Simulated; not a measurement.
## ZnCu$_{2}$: how the free axis answers a strain

ZnCu$_{2}$, P-3m1, a = 2.633 Å, c = 6.349 Å. The structure is a Materials Project entry; whether it is the stable form wasn't checked. The program: PBE, PAW, 420 eV, Γ-centred 18×18×8 mesh on 3 atoms, Gaussian smearing 0.10 eV; no spin polarisation. Series: biaxial strain in the a-b plane, c and atoms relaxed; x is the strain in per cent. y is the change of c in per cent of 6.349 Å.

| x (%) | y (%) |
| --- | --- |
| -4.5 | ? |
| -3.0 | 2.27 |
| -1.5 | 1.11 |
| 0.0 | 0.00 |
| 1.5 | -1.13 |
| 3.0 | -2.33 |
| 4.5 | -3.53 |

**Question.** Fit y = c1 x + c2 x² to the other rows, say what c1 measures, and predict the missing y.

**Answer.** Least squares on the rows shown. y = −0.7640 x − 0.004200 x². With no stress along c, c1 = −2C13/C33 = -0.764. At x = -4.5 the fit asked for gives 3.35 %. The run gave 3.35 %, the same to the digits shown.

Wall times with 3 atoms in the input, where recorded: PBE single point, 13 s; PBE cell relaxation (6 runs), 53 to 61 s each. They ran on one thread (processor not recorded). This isn't a like-for-like benchmark. The program was a development build.
